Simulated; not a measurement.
**From band curvature to drive current**

Plane-wave DFT, PBE, scalar-relativistic PAW potentials, cutoff 420 eV, no spin-orbit coupling; no spin polarisation. Relaxed crystals whose conduction band edge is a single valley at Γ; masses by central differences along the Cartesian axes of the standard setting. A star marks a structure that wasn't matched here to a measured phase, so it may never have been made and needn't be stable; unstarred phases aren't always the most stable ones.

| crystal | gap (eV) | gap kind | m_x | m_y | m_z (mₑ) |
| --- | --- | --- | --- | --- | --- |
| ZnSe (F-43m) | 1.15 | direct | 0.0906 | 0.0906 | 0.0906 |
| TiO₂ (P4_2/mnm) | 1.86 | direct | 1.16 | 1.16 | 0.577 |
| SnO₂ (P4_2/mnm) | 0.68 | direct | 0.17 | 0.17 | 0.157 |
| InP (F-43m) | 0.44 | direct | 0.039 | 0.039 | 0.039 |
| InGaP₂ (R3m)* | 0.53 | direct | 0.0595 | 0.0595 | 0.0856 |
| Si₃N₄ (P6_3/m) | 4.25 | indirect | 1.46 | 1.46 | 0.218 |

Task: Take a film 3 nm thick, normal along z, current along x, at 300 K. Work out the injection velocity, the density-of-states capacitance and the confinement shift.

Result: For a non-degenerate gas v_T = √(2k_BT/πm_x) = 5.38×10⁶ cm/s ÷ √(m_x/mₑ); one valley with both spins has C_Q = e²√(m_x m_y)/πħ² = 66.9 μF/cm² × √(m_x m_y)/mₑ; hard walls lift the first subband by ħ²π²/(2m_z t²) = 376 meV nm² ÷ (t² m_z/mₑ).
```csv
crystal,v_T (10⁷ cm/s),C_Q (μF/cm²),shift (meV)
ZnSe (F-43m),1.79,6.1,461
TiO₂ (P4_2/mnm),0.50,77.6,72
SnO₂ (P4_2/mnm),1.30,11.4,266
InP (F-43m),2.72,2.6,1071
InGaP₂ (R3m)*,2.21,4.0,488
Si₃N₄ (P6_3/m),0.45,97.7,192
```

Task: With a gate oxide of 1 nm equivalent thickness (3.45 μF/cm²), which gives the most current per gate overdrive in the ballistic limit?

Result: The gate capacitance is the series value C_G = 1/(1/C_ox + 1/C_Q), and the current goes as C_G v_T: InGaP₂ (R3m)* 1.00, InP (F-43m) 0.99, ZnSe (F-43m) 0.96, SnO₂ (P4_2/mnm) 0.85, TiO₂ (P4_2/mnm) 0.40, Si₃N₄ (P6_3/m) 0.36 (relative). For an isotropic mass C_G v_T peaks where C_Q = C_ox, at about 0.05 mₑ. This measure doesn't part those within 10 % of the top value: InGaP₂ (R3m)*, InP (F-43m), ZnSe (F-43m). C_Q is the degenerate value and v_T the non-degenerate one; at high drain bias only forward-going states fill, which halves C_Q, while degeneracy raises the velocity, so values within about 10 % of each other aren't ranked. Scattering and the charge centroid are left out, and so are side valleys, which confinement lifts less and can make the lowest. Members with gaps over 3 eV here are hard to dope and contact. In oxides whose conduction band is of d states, electrons tend to self-trap as polarons, and the band mass says little. Where the shift is over a third of the gap (ZnSe (F-43m), SnO₂ (P4_2/mnm), InP (F-43m), InGaP₂ (R3m)*) the band isn't parabolic that far up, so the true shift is smaller and the mass larger. Semilocal functionals give gaps too small and so, as a rule, masses too light.

Cost: about 12 core-minutes for the runs cited, on Arm Neoverse V1, Arm Neoverse V2, AMD EPYC 7R43 (Zen 3) and other processors (shared hosts).